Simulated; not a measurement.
## CaB$_{2}$Rh$_{2}$: settings compared

Run with:

```bash
dft run input.yaml --threads 1 --pin off --max-ram 2560MiB --backend cpu --events-out ev --progress --plain --runs-dir out
```

The input file (plane waves):

```yaml
crystal:
  lattice:
    - [0.0, 4.681705, 2.954946]
    - [0.0, -4.681705, 2.954946]
    - [5.373827, 0.0, -2.954946]
  atoms:
    - { symbol: Ca, position: [0.0, 0.0, 0.0] }
    - { symbol: Ca, position: [0.75, 0.25, 0.5] }
    - { symbol: B, position: [0.3245, 0.6755, 0.0] }
    - { symbol: B, position: [0.6755, 0.3245, 0.0] }
    - { symbol: B, position: [0.4255, 0.5745, 0.5] }
    - { symbol: B, position: [0.0745, 0.9255, 0.5] }
    - { symbol: Rh, position: [0.3707, 0.3707, 0.7414] }
    - { symbol: Rh, position: [0.6293, 0.6293, 0.2586] }
    - { symbol: Rh, position: [0.3793, 0.8793, 0.7586] }
    - { symbol: Rh, position: [0.1207, 0.6207, 0.2414] }
  symmetry: { tolerance: 0.0003 }
kpoints:
  mp_grid: { grid: [4, 4, 4], shift: [0, 0, 0] }
magnetization:
  spin_polarized: false
scf:
  occupations: { method: fermi_dirac }
hamiltonian:
  pseudopotentials: { kind: paw }
  xc: pbe
basis:
  ecutwfc: 420
output:
  forces: true
  stress: true
  eigenvalues: true
  write_density: true
  write_potential: true
  elf: true
  volumetric_format: npy
```

Origin of the cell: a database entry, scaled a little.

The smearing width isn't typed, so it takes its default of 0.1 eV.

Output of this run (shortened):

```
Pseudopotentials: kind: paw
Pseudopotential: Ca, paw, valence charge 10, recommended cutoff 420 eV (normal), Ca.paw
Pseudopotential: B, paw, valence charge 3, recommended cutoff 420 eV (normal), B.paw
Pseudopotential: Rh, paw, valence charge 17, recommended cutoff 420 eV (normal), Rh.paw
Functional definition: PBE
  exchange = pbe_x(kappa = kappa, mu = beta*pi^2/3)
  correlation = pbe_c(beta = beta)
Crystal: 10 atoms, lattice volume = 148.685 Å³
Basis set: ecut = 420 eV, 2903 PW (Γ), exchange–correlation on 80×80×90 points (8 copies of the dense FFT grid, shifted against one another)
Bands: 60, of which v1, the nominal top of the filled ones, is band 50 counted from 1 (49 counted from 0)
Symmetry: 8 space group operations
Space group: Fddd (ITA 70), of the structure as read, at distance tolerance 1.6e-3 Å
[… 7 lines left out …]
Initial density: superposition of atomic densities (neutral atoms: chi_scale 0, normalization atom), corrected by the library's trained network
Functional: x = pbe(κ = 0.804, μ = 0.219515), c = pbe(β = 0.066725)
SCF iter   1: F=—  HF=-29875.042134 eV  Δρ=2.84e-3  dr2=3.21e-3
SCF iter   2: F=—  HF=-29875.045604 eV  Δρ=1.55e-3  dr2=1.37e-3
SCF iter   3: F=—  HF=-29875.046232 eV  Δρ=5.83e-4  dr2=1.81e-4
SCF iter   4: F=—  HF=-29875.046347 eV  Δρ=8.57e-5  dr2=9.65e-6
SCF iter   5: F=—  HF=-29875.046696 eV  Δρ=2.68e-5  dr2=1.17e-6
SCF iter   6: F=—  HF=-29875.046697 eV  Δρ=9.92e-6  dr2=1.40e-7
SCF iter   7: F=-29875.046697 eV  HF=-29875.046697 eV  Δρ=4.25e-6  dr2=2.64e-8
SCF 1 converged in 7 iterations: F = -29875.046697 eV  dr2 = 2.64e-8
SCF converged after 7 iterations
Free energy (F): -29875.046697 eV
Harris-Foulkes:  -29875.046697 eV  (|F-HF|=1.52e-8)
Internal energy: -29874.979476 eV  (E = F + TS)
E sigma→0 (E₀):  -29875.013086 eV
Entropy (-TS):   -0.067221 eV (-6.722 meV/atom)
Fermi energy:    12.888729 eV
--- Per-component energies (eV) ---
  E_band       = -1088.201300
  E_kinetic    = 3032.587860
  E_local      = -11171.005838  (includes V_loc(G=0)·N_el)
  E_nonlocal   = 1589.727323
  E_hartree    = 4146.183269
  E_xc         = -1289.937560
  E_vxc        = -1608.406776  (∫ρ·V_xc dr)
  E_paw        = -16377.699596  (= ΣΔE_a)
  E_vpaw       = -1223.487595  (= ΣTr[D̂ρ^β])
  E_aug_tail   = 0.003462  (compensation charges beyond the density's cutoff)
  E_ewald      = -9804.838395
  E_smearing   = -0.067221  (= −TS)
  Σ components = -29875.046697   (vs F -29875.046697, Δ=0.00e0)
--- Forces (eV/Å), atoms counted from 1 ---
  atom   1  Ca     0.000000     0.000000     0.000000
  atom   2  Ca     0.000000     0.000000     0.000000
  atom   3  B      0.000000     0.052874     0.000000
[… 2 lines left out …]
  atom   6  B     -0.000000     0.052874    -0.000000
  atom   7  Rh    -0.031855     0.000000     0.000000
  atom   8  Rh     0.031855    -0.000000     0.000000
  atom   9  Rh     0.031855     0.000000     0.000000
  atom  10  Rh    -0.031855     0.000000     0.000000
  max |Σ_I F_I| component: 2.78e-17 eV/Å
--- Stress (GPa, compression-positive) ---
       -3.543474       0.000000       0.000000
        0.000000      -3.648995       0.000000
        0.000000       0.000000      -2.214689
  P = ⅓ Tr σ = -3.1357 GPa (-31.357 kbar)
```

The same input was run again with these changes:

1. `kpoints.mp_grid.shift` [0, 0, 0] → [0.5, 0.5, 0.5]
2. `hamiltonian.xc` pbe → lda
3. `hamiltonian.xc` pbe → lda; `crystal.symmetry` { tolerance: 0.0003 } → { detect: false }; `basis.ecutwfc` 420 → "550 eV"
4. `scf.convergence.dr2_threshold` default → 1.0e-09; `kpoints.mp_grid.grid` [4, 4, 4] → [1, 1, 1]; `scf.mixing.preconditioner` default → resta

```tsv
run	end	SCF iterations	P (GPa)	max force component (eV/Å)	moment (μB)	ΔE(σ→0) (meV/atom)
base	converged	7	-3.14	0.053	–	0
1	converged	6	-3.06	0.075	–	2.30
2	converged	7	-11.42	0.189	–	–
3	converged	7	-11.43	0.189	–	–
4	converged	11	5.05	0.198	–	629.41
```

Energies are compared only where functional, datasets, charge and starting cell are the same.

Not properties of the system: run 4 (too coarse or loose: `kpoints.mp_grid.grid` = [1, 1, 1]).

Caveats of the base run: no moments, though an odd count or open d shells may carry them; the k mesh is coarse if the cell is a metal.

The base run took 10 s on 1 thread of Arm Neoverse V2 (shared host), peak memory 0.44 GiB, from the program's own first density.
